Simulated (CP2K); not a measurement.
Crystal: MoPt.

```
CELL_PARAMETERS angstrom
2.82147 0.00000 0.00000
-1.41074 2.44347 0.00000
0.00000 0.00000 4.52709
ATOMIC_POSITIONS crystal
Pt 0.33333 0.66667 0.50000
Mo 0.66667 0.33333 0.00000
```

The cell comes from a database or a generator and needn't be the stable form of this composition.

Base run:

```yaml
Program: CP2K 2026.2
Functional: PBEsol
Potentials_or_basis: POTENTIAL_UZH Pt GTH-PBE-q18, Mo GTH-PBE-q14; TZVP-MOLOPT-PBE-GTH basis
Density_cutoff: 9184 eV
k_mesh: 11 × 11 × 6
Occupations: fermi-dirac, width 0.05 eV
Spin: no spin polarisation
```

Its results: band gap on the k mesh none (metal or under the smearing width); pressure -9.5 GPa.

**Question.** After a change of settings the same cell gave: band gap on the k mesh none (metal or under the smearing width); pressure 19.5 GPa. Which change was it?
A. functional from PBEsol to vdW-DF2
B. functional from PBEsol to RPBE
C. functional from PBEsol to LDA
D. functional from PBEsol to r2SCAN

**Answer.** A.

Caveats: the potentials were made for another functional, which shifts forces and pressure; the basis of atomic orbitals isn't converged, which shifts pressures, moduli and gaps.

Runs at the PBE level aren't shown here.

Run times: 6 timed runs behind this (inputs of 2 atoms) took 84 s to 4.1 min of wall time each (median 1.7 min), on one thread of Intel Xeon 6975P-C (Granite Rapids). Of these: vdW-DF2 single point, 84 s; PBEsol single point, 84 s; LDA single point, 1.7 min; r2SCAN single point, 4.1 min. Each time covers all that its run computed. The hosts were shared with other jobs, which can slow a run.
